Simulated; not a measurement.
SnS (started from an entry of an open crystallographic database), relaxed with r2SCAN+rVV10. The symmetry is Fm-3m (No. 225, cubic); a = 5.777 Å in the conventional setting, 24.10 Å³ an atom. Around Sn lie 6 S at 2.89 Å; around S lie 6 Sn at 2.89 Å.

```
Sn S
1.0
     0.00000    2.88843    2.88843
     2.88843    0.00000    2.88843
     2.88843    2.88843    0.00000
Sn S
1 1
Direct
  0.50000 0.50000 0.50000
  0.00000 0.00000 0.00000
```

3 runs of the program on this cell differ in the functional (and in the settings that go with it). Levels are in eV from each run's valence top; v1 is the last filled band, c1 the first empty one.

Run A, mean stress +10.0 GPa (compression positive):
```
point     v2     v1    c1     c2
    Γ  -5.81  -5.81  9.90   9.90
    X  -7.70  -7.70  6.82  10.86
    U  -7.00  -4.89  7.27   8.16
    L  -5.54   0.00  3.47   4.98
```

Run B, mean stress -2.7 GPa (compression positive):
```
point     v2     v1    c1    c2
    Γ  -2.71  -2.71  4.64  4.64
    X  -4.14  -4.14  2.79  5.30
    U  -3.66  -2.76  2.93  3.55
    L  -2.48  -0.22  0.52  1.23
```

Run C, mean stress +0.9 GPa (compression positive):
```
point     v2     v1    c1    c2
    Γ  -3.22  -3.22  4.83  4.83
    X  -4.65  -4.65  2.90  5.56
    U  -4.15  -3.02  3.05  3.62
    L  -2.98  -0.12  0.48  1.21
```

**Question.** Match the runs to LDA, r2SCAN, Hartree-Fock.

**Answer.** A is Hartree-Fock, B is LDA, C is r2SCAN. In order of the gap: LDA 0.03, r2SCAN 0.08, Hartree-Fock 3.47 eV.

The values are computed, spin-unpolarised, and not measurements.

No spin-orbit coupling is included; it can move band edges with weight on the heavy atoms by tenths of an eV.

The stress of a hybrid is loosely converged in these runs.

Gaps or overlaps of about a tenth of an eV are at the limit of these meshes: between the points read a gap can be smaller or closed.

The meshes of the hybrids are coarse, so their gaps aren't converged to the digits shown.

Time and hardware: 6 timed runs behind this (inputs of 2 atoms) took 0.79 to 65 s of wall time each (median 2.2 s), on 2 threads (processor not recorded). For example: LDA single point, 0.79 s; r2SCAN single point, 2.1 s; r2SCAN+rVV10 relaxation, 9.5 s. Launch command: `dft run input.yaml --threads 2 --pin off --max-ram 2211MiB --backend cpu --events-out ev --progress --plain --runs-dir out`. The times give a sense of scale, and aren't a controlled comparison. The program was a development build.
